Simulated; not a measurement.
**ScHg: stationary points along a deformation path**

Theory: DFT LDA, scalar-relativistic, plane waves, PAW. Cutoff 420 eV, Γ-centred 16×16×16 k-points, Gaussian smearing of 0.15 eV. Spin–orbit coupling is left out, which can shift energies with elements as heavy as these. No spin polarisation. Energies are free energies at this smearing, counted from the undisturbed cell; pressure is positive in compression.

Zero of the scan (as given, not relaxed at this level; it stands at -4.1 GPa, and it needn't be the usual structure):

```yaml
crystal:
  lattice:
    - [3.48000, 0.00000, 0.00000]
    - [0.00000, 3.48000, 0.00000]
    - [0.00000, 0.00000, 3.48000]
  atoms:
    - { symbol: Sc, position: [0.50000, 0.50000, 0.50000] }
    - { symbol: Hg, position: [0.00000, 0.00000, 0.00000] }
```

At fixed volume and fractional coordinates, lengths along (0.577, 0.577, 0.577) are scaled against those across it; ρ is that ratio over its starting value. V = 21.072 Å³/atom. Δσ is the stress along the axis less the mean stress across it (compression positive).

```
    ρ  ΔE (meV/atom)  Δσ (GPa) space group
0.500         5564.9    302.89         R-3m
0.600         2235.1    135.27         R-3m
0.710          804.8     65.40         R-3m
1.000            0.0      0.00        Pm-3m
1.410          215.4     -7.29         R-3m
2.000          361.3      0.00        Fm-3m
```

How does the stress give the slope of the energy, and where is the energy stationary?

Along the path d ln(length) is 2/3 d ln ρ on the axis and −1/3 d ln ρ across it, so dE/d ln ρ = −(2/3) V Δσ: the energy falls with ρ where Δσ is positive. Δσ vanishes or changes sign at ρ = 1.000 (Pm-3m), a minimum at 0.0 meV/atom; at ρ = 2.000 (Fm-3m, an end of the scan), at 361.3 meV/atom. Pairs of stationary points between two samples would go unseen, and could change a minimum read from distant neighbours into a maximum. At ρ = 1.000, 2.000 the cell is cubic, where symmetry alone makes the stress isotropic and the slope zero.

In a metal these slopes depend on the k mesh and the smearing.

Time and hardware: 6 of the runs behind this (LDA single point; inputs of 2 atoms) needed 6.2 to 23 s of wall time each (median 17 s), on one thread (processor not recorded). Launch command: `dft run input.yaml --threads 1 --pin off --max-ram 1228MiB --backend cpu --events-out ev --progress --plain --runs-dir out`. The program was a development build.
